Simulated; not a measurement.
The elements of this relaxed trial crystal are hidden behind letters.

```
lattice vectors (Å)
   3.7068    0.0000    0.0000
  -1.8534    3.2102    0.0000
   0.0000    0.0000    6.6316
fractional positions
X 0.0000 0.0000 0.3661
Z 0.0000 0.0000 0.9367
Q 0.3333 0.6667 0.2405
Q 0.6667 0.3333 0.2405
Q 0.0000 0.0000 0.6471
```

All numbers below come from DFT PBE, scalar-relativistic, plane waves, PAW. Settings of the last relaxation (5-atom cell): 420 eV, 12×12×6 k points, Gaussian smearing of 0.10 eV, no spin polarisation.

```
Space group                                : P6mm (No. 183)
Conventional cell                          : a = 3.707 Å, c = 6.632 Å
Volume per atom                            : 15.78 Å³
Density                                    : 4.88 g/cm³
Energy over the elements                   : −0.11 eV/atom
Gap on the 12×12×6 mesh of the 5-atom cell : 0 eV (a metal)
```

Energies are uncorrected and count from the elements' standard states at the same level.

Q: X is a d-block element of period 4, Z is a p-block element of period 5 and Q is a p-block element of period 2. Which elements are they?

A: X = Zn, Z = Sn, Q = O, so the formula is ZnSnO3. Density times volume gives a mean mass of 4.88 × 15.78/1.6605 = 46.4 u per atom, and this set has 46.4 u. Zn has 1 O at 1.86 Å, 6 O at 2.30 Å and 1 Sn at 2.85 Å; around Sn lie 1 O at 1.92 Å and 1 Zn at 2.85 Å; O on a site of symmetry 3m has 3 O at 2.14 Å and 3 Zn at 2.30 Å; 1 more site not described. Other sets within the hints have nearly the same mass, so mass alone doesn't settle it; this one was computed.

A structure relaxed within its symmetry needn't be a true minimum. Another cell of ZnSnO3 relaxed alike, in R3c (a Materials Project cell), lies 1.38 eV/atom lower, so this cell isn't the stable form at this level.

Wall times, where recorded: PBE single point (5 atoms), 4.1 s; PBE cell relaxation (3 runs, 5 to 10 atoms), 93 s to 3 min each. They ran on one thread of Arm Neoverse V2. Launch command: `dft run input.yaml --threads 1 --pin off --max-ram 2560MiB --backend cpu --events-out ev --progress --plain --runs-dir out`. The times give a sense of scale, and aren't a controlled comparison. The hosts were shared, and the program was a development build.
